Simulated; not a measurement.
## HfSi: course of a relaxation

Theory: DFT PBE, scalar-relativistic, plane waves, PAW. (420 eV cutoff, 12×12×12 k-mesh, Gaussian smearing of 0.10 eV, no spin polarisation)

What was changed in HfIr: Ir → Si on all its sites, cell and atoms relaxed.

Spin–orbit coupling is left out, which can shift energies with elements as heavy as these.

Command:

```bash
dft run input.yaml --threads 1 --pin off --max-ram 1331MiB --backend cpu --events-out ev --progress --plain --runs-dir out
```

Input:

```yaml
crystal:
  lattice:
    - [3.2815453529, 0.0, 0.0]
    - [0.0, 3.2815453529, 0.0]
    - [0.0, 0.0, 3.2815453529]
  atoms:
    - { symbol: Hf, position: [0.0, 0.0, 0.0] }
    - { symbol: Si, position: [0.5, 0.5, 0.5] }
basis:
  ecutwfc: 420
kpoints:
  mp_grid: { grid: [12, 12, 12] }
hamiltonian:
  xc: pbe
scf:
  occupations: { method: gaussian, width: 0.1 }
output:
  forces: true
  stress: true
  eigenvalues: true
  write_density: true
  write_potential: true
  elf: true
  volumetric_format: npy
relax:
  adjacent_minimum: "off"
  f_tol: 0.01
  max_steps: 60
  cell: { stress_tol: 0.1 }
```

F is the free energy. Steps run on the plane waves of an earlier cell, but the last one, and at times one on the way, on a freshly chosen basis, so a repeated geometry can differ a little in energy.

Steps:

| step | F − F(1) (eV) | largest force component (eV/Å) | V (Å³/atom) | P (GPa) |
| --- | --- | --- | --- | --- |
| 1 | 0.0000 | 0.000 | 17.669 | 0.91 |
| 2 | 0.0010 | 0.000 | 17.992 | -1.30 |
| 3 | -0.0007 | 0.000 | 17.801 | -0.01 |
| 4 | -0.0007 | 0.000 | 17.801 | -0.01 |

Relaxed structure:

```
CELL_PARAMETERS angstrom
3.28971 0.00000 0.00000
0.00000 3.28971 0.00000
0.00000 0.00000 3.28971
ATOMIC_POSITIONS crystal
Hf 0.00000 0.00000 0.00000
Si 0.50000 0.50000 0.50000
```

Symmetry: Pm-3m, No. 221, cubic system. Conventional cell: a = 3.290 Å, b = 3.290 Å, c = 3.290 Å, α = 90.00°, β = 90.00°, γ = 90.00°. Hf (site symmetry m-3m) is surrounded by 8 Si at 2.85 Å. Si (site symmetry m-3m) has 8 Hf at 2.85 Å as nearest neighbours.

The run converged. The run took about 18 core-seconds.